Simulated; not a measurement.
Crystal: EuF2.

```xyz
3
Lattice="0.0000 2.8980 2.8980 2.8980 0.0000 2.8980 2.8980 2.8980 0.0000" Properties=species:S:1:pos:R:3 pbc="T T T"
Eu    0.0000    0.0000    0.0000
F     4.3470    4.3470    4.3470
F     1.4490    1.4490    1.4490
```

Base run:

```yaml
Program: an electronic-structure code
Functional: PBEsol
Potentials_or_basis: built-in PAW
Cutoff: 420 eV
Density_cutoff: 1680 eV
k_mesh: 8 × 8 × 8
Occupations: fermi-dirac, width 0.05 eV
Spin: collinear spin, ferromagnetic start
Starting_moments: "[7.0, 0.0, 0.0] μB"
Hubbard_terms: Eu f U = 3 eV
```

Its results: band gap on the k mesh 0.89 eV, indirect (least direct gap 1.01 eV); pressure -0.5 GPa; net moment 7.00 μB per cell; site moments Eu +6.75; F -0.00 μB.

Task: After a change of settings the same cell gave: band gap on the k mesh 1.36 eV, indirect (least direct gap 1.49 eV); pressure -0.3 GPa; net moment 7.00 μB per cell; site moments Eu +6.76; F -0.00 μB. Which change was it?
A. hubbard terms from Eu f U = 3 eV to Eu f U = 4 eV
B. hubbard terms from Eu f U = 3 eV to Eu f U = 5 eV
C. hubbard terms from Eu f U = 3 eV to none; hubbard projectors from ortho-atomic (the default) to none

Result: A.

Caveats: the magnetic or orbital state may not be the lowest; spin-orbit coupling is left out, which moves the levels of the heavy elements; a cell with one magnetic atom can't hold antiferromagnetic order, which such compounds often take; the PAW data sets come from PBE, with cores solved anew for the run's functional, which leaves a small shift of forces and pressure.

Not every run made on this cell is shown here.

Wall time of the runs with 3 atoms in the input: PBEsol+U band structure (7 runs), 5.5 to 11 s each on 2 threads of Intel Xeon Platinum 8488C (Sapphire Rapids); PBEsol band structure, 9.1 s on 2 threads of Arm Neoverse V1. Launch command: `dft run input.yaml --threads 2 --pin off --max-ram 5632MiB --backend cpu --events-out ev --progress --plain --runs-dir out`. Each time covers all that its run computed. The hosts were shared, and the program was a development build.
